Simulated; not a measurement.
Electron masses and the choice of a transistor channel

Plane-wave DFT, PBE, scalar-relativistic PAW potentials, cutoff 420 eV, no spin-orbit coupling; no spin polarisation. Relaxed crystals whose conduction band edge is a single valley at Γ; masses by central differences along the Cartesian axes of the standard setting.

| crystal | gap (eV) | gap kind | m_x | m_y | m_z (mₑ) |
| --- | --- | --- | --- | --- | --- |
| GaN (P6_3mc) | 1.71 | direct | 0.16 | 0.16 | 0.144 |
| AlAs (P6_3mc) | 1.69 | direct | 0.133 | 0.133 | 1.04 |
| InP (F-43m) | 0.44 | direct | 0.039 | 0.039 | 0.039 |
| Si₃N₄ (P6_3/m) | 4.25 | indirect | 1.46 | 1.46 | 0.218 |

Task: Take a film 7 nm thick, normal along z, current along x, at 300 K. Work out the injection velocity, the density-of-states capacitance and the confinement shift.

Result: For a non-degenerate gas v_T = √(2k_BT/πm_x) = 5.38×10⁶ cm/s ÷ √(m_x/mₑ); one valley with both spins has C_Q = e²√(m_x m_y)/πħ² = 66.9 μF/cm² × √(m_x m_y)/mₑ; hard walls lift the first subband by ħ²π²/(2m_z t²) = 376 meV nm² ÷ (t² m_z/mₑ).
```csv
crystal,v_T (10⁷ cm/s),C_Q (μF/cm²),shift (meV)
GaN (P6_3mc),1.34,10.7,53
AlAs (P6_3mc),1.48,8.9,7
InP (F-43m),2.72,2.6,197
Si₃N₄ (P6_3/m),0.45,97.7,35
```

Task: With a gate oxide of 1 nm equivalent thickness (3.45 μF/cm²), which gives the most current per gate overdrive in the ballistic limit?

Result: The gate capacitance is the series value C_G = 1/(1/C_ox + 1/C_Q), and the current goes as C_G v_T: InP (F-43m) 1.00, AlAs (P6_3mc) 0.91, GaN (P6_3mc) 0.87, Si₃N₄ (P6_3/m) 0.37 (relative). For an isotropic mass C_G v_T peaks where C_Q = C_ox, at about 0.05 mₑ. This measure doesn't part those within 10 % of the top value: InP (F-43m), AlAs (P6_3mc). C_Q is the degenerate value and v_T the non-degenerate one; at high drain bias only forward-going states fill, which halves C_Q, while degeneracy raises the velocity, so values within about 10 % of each other aren't ranked. Scattering and the charge centroid are left out, and so are side valleys, which confinement lifts less and can make the lowest. Members with gaps over 3 eV here are hard to dope and contact. Where the shift is under 25 meV (AlAs (P6_3mc)) higher subbands (the second lies three shifts above the first) fill in part at 300 K, so C_Q is larger than given. Where the shift is over a third of the gap (InP (F-43m)) the band isn't parabolic that far up, so the true shift is smaller and the mass larger. Semilocal functionals give gaps too small and so, as a rule, masses too light.

Cost: about 6.9 core-minutes for the runs cited, on AMD EPYC 9R45 (Zen 5), Arm Neoverse V2, Arm Neoverse V1 and other processors (shared hosts).